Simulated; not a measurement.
SnSb, DFT, PBEsol, all-electron PAW with datasets made for the crystal, scalar-relativistic, run on 1 thread of Intel(R) Xeon(R) 6975P-C (Granite Rapids) on a shared host.

The geometry is COD entry 1538645, unchecked; take it as a test cell. The listed cell was then made from it by scaling, straining or moving an atom.

Command: `dft run input.yaml --threads 1 --pin off --max-ram 3072MiB --backend cpu --events-out ev --progress --plain --runs-dir out`

```yaml
crystal:
  lattice:
    - [3.4784959361, 0.0, 0.0]
    - [0.0, 3.4784959361, 0.0]
    - [0.0, 0.0, 3.4784959361]
  atoms:
    - { symbol: Sn, position: [0.5, 0.5, 0.5] }
    - { symbol: Sb, position: [0.0, 0.0, 0.0] }
kpoints:
  mp_grid: { grid: [9, 9, 9] }
scf:
  occupations: { method: fermi_dirac, width: 0.05 }
hamiltonian:
  xc: pbesol
  pseudopotentials: { kind: all_electron, datasets: crystal }
output:
  forces: true
  stress: true
  eigenvalues: true
  efg: { contact_densities: true }
```

(1) How large is the problem that the program sets up?

(2) About how long does it take, and how much memory does it use?

## Answers

(1) 35 irreducible k-points, 389 plane waves at Γ, 19 bands.

(2) 4.3 s of wall time for 8 SCF iterations, with a peak of 0.46 GiB. Times on shared machines scatter by tens of per cent.
